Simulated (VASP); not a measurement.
Runs of VASP 6.6.1 on PdPt. The structure is trigonal, space group R-3m (No. 166). Conventional cell: a = 2.767 Å, b = 2.767 Å, c = 13.681 Å, α = 90.00°, β = 90.00°, γ = 120.00°. Pt (site symmetry -3m) is surrounded by 6 Pt at 2.77 Å and 6 Pd at 2.78 Å. Pd (site symmetry -3m) has 6 Pd at 2.77 Å and 6 Pt at 2.78 Å as nearest neighbours. The cell comes from a database or a generator and needn't be the stable form of this composition.

```tsv
task	level	cell	k mesh	cutoff (eV)	gap on the mesh (eV)	pressure (GPa)	relaxed volume (Å³/atom)
band structure	r2SCAN	as given	8 × 8 × 8	520	-	0.2	-
relaxation of cell and atoms	PBEsol+D4	relaxed	11 × 11 × 11	600	none	0.0	(a)
relaxation of cell and atoms	PBEsol+rVV10	relaxed	11 × 11 × 11	600	none	0.0	14.66
relaxation of cell and atoms	PBEsol+D3(BJ)	relaxed	11 × 11 × 11	600	none	0.0	14.28
relaxation of cell and atoms	PBEsol	relaxed	11 × 11 × 11	600	none	0.0	(b)
```

Alike in all rows: potentials or basis VASP PAW PBE potentials, release 64 (Pt, Pd); no spin polarisation; smearing fermi-dirac 0.05 eV.

Problem. Fill in the values left out.

Solution. (a) 14.50; (b) 14.72.

Caveats: the PAW data sets were made with another functional, which shifts forces and pressure a little; pairwise dispersion overbinds metals, which lowers pressure and volume (some runs); spin-orbit coupling is left out, which moves the levels of the heavy elements (some runs).

A k mesh can miss the band edges, and the runs leave out spin-orbit coupling on Pd, Pt.

A gap of «none» marks a metal or a gap under the smearing width.

Timing: 5 timed runs behind this (inputs of 2 atoms) took 2.6 to 13 min of wall time each (median 8.1 min), on one MPI rank of Intel Xeon 6975P-C (Granite Rapids). For example: r2SCAN band structure, 2.6 min; PBEsol cell relaxation, 5.5 min; PBEsol+D3(BJ) cell relaxation, 8.1 min; PBEsol+D4 cell relaxation, 8.1 min. Launch command: `mpirun -np 1 vasp_std > vasp.out`. This isn't a like-for-like benchmark. The hosts were shared, so the times are rough.
